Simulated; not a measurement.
A surface is cut from this relaxed crystal of SrTiO$_{3}$:

Space group Pm-3m (No. 221). a = 3.891 Å, b = 3.891 Å, c = 3.891 Å, α = 90.00°, β = 90.00°, γ = 90.00°
| atom | site | symmetry | x | y | z |
| --- | --- | --- | --- | --- | --- |
| Sr | 1a | m-3m | 0.0000 | 0.0000 | 0.0000 |
| Ti | 1b | m-3m | 0.5000 | 0.5000 | 0.5000 |
| O | 3c | 4/mm.m | 0.0000 | 0.5000 | 0.5000 |

Miller indices refer to the conventional cell of Pm-3m (No. 221), a = 3.891 Å, b = 3.891 Å, c = 3.891 Å, α = 90.00°, β = 90.00°, γ = 90.00°. The bulk's gap is 1.85 eV.

The (110) slab of 9 planes, 11.0 Å thick with 15 Å of vacuum as cut; outer planes O (top) and O (bottom).

The calculation used DFT PBEsol, scalar-relativistic, plane waves, PAW. Plane waves to 420 eV, a k mesh through Γ of 7×5×1 on the computed 22-atom cell and Gaussian smearing (0.05 eV); no spin polarisation. A dipole correction removes the field between periodic images along c.

The slab isn't stoichiometric (Sr2Ti2O7), so its surface energy depends on the chemical potentials; it is given with the excess atoms taken from the element's standard state, a limit at which the compound may itself be unstable, so the figure can be too low. This cut of an insulator is polar or leaves open shells, so the slab is metallic here; real surfaces compensate by reconstruction or adsorbates.

With the atoms at the bulk's places:

- Surface energy with the excess atoms taken from the elements: 2.91 J/m²
- Gap of the slab on the mesh: none (metal or semimetal)
- Work function: 8.82 eV

**Question.** What changes when all atoms relax within this surface cell and its symmetry?

**Answer.** The energy falls by 0.686 J/m² a face, and the largest move is 0.56 Å.

| Quantity | Value |
| --- | --- |
| Surface energy with the excess atoms taken from the elements | 2.22 J/m² |
| Gap of the slab on the mesh | none (metal or semimetal) |
| Work function | 7.37 eV |

| plane (bottom to top) | atoms | spacing to next, bulk (Å) | relaxed (Å) | change (%) | rumpling (Å) |
| --- | --- | --- | --- | --- | --- |
| 1 | O2 | 1.376 | 1.073 | -22.0 | 0.000 |
| 2 | SrTiO | 1.376 | 1.626 | +18.2 | 0.705 |
| 3 | O2 | 1.376 | 1.303 | -5.3 | 0.000 |
| 4 | SrTiO | 1.376 | 1.392 | +1.2 | 0.120 |
| 5 | O2 | 1.376 | 1.392 | +1.2 | 0.000 |
| 6 | SrTiO | 1.376 | 1.303 | -5.3 | 0.120 |
| 7 | O2 | 1.376 | 1.626 | +18.2 | 0.000 |
| 8 | SrTiO | 1.376 | 1.073 | -22.0 | 0.705 |
| 9 | O2 |  |  |  | 0.000 |

Spin polarisation was left out, and a magnetic state may lie lower.

Run times: 7 of the runs behind this took 3.4 s to 2.2 min of wall time each (median 7.9 s), on 1 to 4 threads of AMD EPYC 7R43 (Zen 3) or AMD EPYC 9R45 (Zen 5), where recorded. For example: PBEsol single point (2 runs, 5 to 22 atoms), 7.9 to 17 s each on 1 to 2 threads; PBEsol cell relaxation (5 atoms), 21 s on one thread; PBEsol relaxation (22 atoms), 2.2 min on 2 threads. Launch command of the longest: `dft run input.yaml --threads 2 --pin off --max-ram 5120MiB --backend cpu --events-out ev --progress --plain --runs-dir out`. The times give a sense of scale, and aren't a controlled comparison. Some hosts were shared, and the program was a development build.
